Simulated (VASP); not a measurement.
HBr, 4 atoms in the cell. It takes space group Cmc2_1 (No. 36, orthorhombic). Conventional cell: a = 6.508 Å, b = 5.409 Å, c = 5.452 Å, α = 90.00°, β = 90.00°, γ = 90.00°. H (site symmetry m) is surrounded by 1 Br at 1.45 Å. Br (site symmetry m) has 1 H at 1.45 Å as nearest neighbours. The cell comes from a database or a generator and needn't be the stable form of this composition.

```yaml
Program: VASP 6.6.1
Task: relaxation of cell and atoms
Functional: PBE
Dispersion: D3(BJ)
Potentials_or_basis: VASP PAW PBE potentials, release 64 (H, Br)
Cutoff: 600 eV
k_mesh: 6 × 6 × 4
Occupations: gaussian, width 0.02 eV
Spin: no spin polarisation
Dipole_correction: no
Further_INCAR_settings: ALGO = Normal; EDIFF = 1e-06; IBRION = 2; EDIFFG = -0.01; NSW = 100; ISIF = 3
```

Potentials or basis: VASP PAW PBE potentials, release 64 (H, Br).

Command:

```sh
$ cat potpaw_PBE.64/H/POTCAR potpaw_PBE.64/Br/POTCAR > POTCAR
$ mpirun -np 1 vasp_std > vasp.out
```

Hardware: 1 thread of Intel(R) Xeon(R) Platinum 8375C CPU @ 2.90GHz (Ice Lake) (shared host).

How long does it take, and how much memory?

It took 3.7 min on 1 thread of Intel(R) Xeon(R) Platinum 8375C CPU @ 2.90GHz (Ice Lake), on a shared host, peak memory 0.27 GiB. Counts: scf iterations 62, k points 39, ion steps 9.
